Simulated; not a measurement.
**LaAlGe**

Method: PBE with spin–orbit coupling; two-component spinors; PAW, 420 eV, Γ-centred 10×10×10 mesh, 0.05 eV Gaussian smearing. The datasets are the program's generated set soft_2.

```
La Al Ge
1.0
    -2.18624    2.18624    7.42980
     2.18624   -2.18624    7.42980
     2.18624    2.18624   -7.42980
La Al Ge
2 2 2
Cartesian
  0.0000 0.0000 11.1358
  0.0000 2.1862 -0.0089
  0.0000 0.0000 4.9462
  2.1862 0.0000 1.2313
  0.0000 0.0000 2.4673
  0.0000 2.1862 6.1822
```

The chain of runs began from a cell as deposited in COD, expanded in volume.

Cell and atoms are those of this level's equilibrium.

Path: Γ–X–P–N–Γ–M–S | S0–Γ | X–R | G–M, with Γ = (0.000, 0.000, 0.000), X = (0.000, 0.000, 0.500), P = (0.250, 0.250, 0.250), N = (0.000, 0.500, 0.000), M = (0.500, 0.500, -0.500), S = (0.272, 0.728, -0.272), S0 = (-0.272, 0.272, 0.272), R = (-0.043, 0.043, 0.500), G = (0.500, 0.500, -0.043) in reciprocal vectors of the calculation's cell.

Task: Is it a metal or an insulator, and if it has a gap, where are the band edges on this path?

Result: A semimetal or zero-gap crystal: the filled and empty bands only touch or barely overlap.

Levels between -3 and 4 eV from the Fermi level at the path's named points:
| point | below E_F (eV) | above E_F (eV) |
| --- | --- | --- |
| Γ | -2.29 -2.29 -2.23 -2.23 -2.01 -2.01 -1.67 -1.67 -1.43 -1.43 -1.36 -1.36 -0.47 -0.47 | 0.18 0.18 0.37 0.37 1.09 1.09 1.43 1.43 1.46 1.46 1.50 1.50 1.58 1.58 1.83 1.83 1.88 1.88 2.03 2.03 2.05 2.05 2.13 2.13 2.17 2.17 2.23 2.23 2.24 2.24 2.39 2.39 2.54 2.54 2.74 2.74 2.88 2.88 3.02 3.02 3.07 3.07 3.27 3.27 3.48 3.48 3.49 3.49 |
| X | -2.25 -2.25 -2.20 -2.20 -1.16 -1.16 -1.11 -1.11 | 1.04 1.04 1.06 1.06 1.68 1.68 1.69 1.69 1.82 1.82 1.82 1.82 1.92 1.92 1.92 1.92 2.06 2.06 2.07 2.07 2.10 2.10 2.11 2.11 2.13 2.13 2.14 2.14 2.61 2.61 2.61 2.61 3.81 3.81 3.81 3.81 |
| P | -2.96 -2.29 -2.22 -2.21 -2.21 -1.17 -1.17 -1.13 -1.06 | 0.97 0.98 1.04 1.04 1.72 1.72 1.75 1.78 1.79 1.81 1.82 1.82 1.91 1.91 1.92 1.92 2.06 2.06 2.07 2.08 2.09 2.10 2.11 2.11 2.12 2.13 2.14 2.14 2.60 2.60 2.62 2.62 3.84 3.85 3.85 3.85 |
| N | -2.77 -2.77 -2.53 -2.53 -1.37 -1.37 -0.89 -0.89 -0.34 -0.34 | 0.18 0.18 0.36 0.36 1.15 1.15 1.36 1.36 1.71 1.71 1.72 1.72 1.80 1.80 1.93 1.93 2.03 2.03 2.05 2.05 2.07 2.07 2.08 2.08 2.12 2.12 2.17 2.17 2.26 2.26 2.34 2.34 2.50 2.50 2.92 2.92 3.21 3.21 3.32 3.32 3.38 3.38 3.77 3.77 |
| M | -2.23 -2.23 -2.23 -2.23 -1.47 -1.47 -1.47 -1.47 -1.38 -1.38 -1.38 -1.38 | 1.05 1.05 1.05 1.05 1.27 1.27 1.27 1.27 1.73 1.73 1.73 1.73 1.85 1.85 1.85 1.85 1.94 1.94 1.94 1.94 2.14 2.14 2.14 2.14 2.31 2.31 2.31 2.31 2.39 2.39 2.39 2.39 2.65 2.65 2.65 2.65 3.12 3.12 3.12 3.12 3.50 3.50 3.50 3.50 3.96 3.96 3.96 3.96 |
| S and S0 | -2.75 -2.75 -1.98 -1.95 -1.54 -1.53 -1.32 -1.31 -0.11 -0.10 | 0.08 0.12 0.65 0.66 1.16 1.16 1.56 1.57 1.60 1.62 1.65 1.65 1.81 1.81 1.92 1.93 2.01 2.01 2.06 2.06 2.06 2.07 2.09 2.09 2.12 2.13 2.17 2.18 2.25 2.25 2.39 2.39 2.66 2.67 2.73 2.76 3.06 3.07 3.08 3.14 3.34 3.37 3.74 3.85 3.95 |
| R and G | -2.98 -2.98 -2.26 -2.26 -2.19 -2.19 -1.17 -1.17 -1.11 -1.11 | 1.01 1.01 1.03 1.03 1.68 1.68 1.70 1.70 1.81 1.81 1.82 1.82 1.91 1.91 1.93 1.93 2.06 2.06 2.07 2.07 2.10 2.10 2.11 2.11 2.13 2.13 2.14 2.14 2.58 2.58 2.59 2.59 3.72 3.72 3.73 3.73 |

Cost: a run of the calculation behind this (6 atoms in its input, 2 SCF iterations) took 7.1 min (wall time) on 4 threads of Intel Xeon Platinum 8259CL (Skylake/Cascade Lake), with a peak memory of 5 GiB. The command was `dft run input.yaml --threads 4 --pin off --max-ram 8192MiB --backend cpu --events-out ev --progress --plain --runs-dir out`. The host was shared, and the program was a development build.
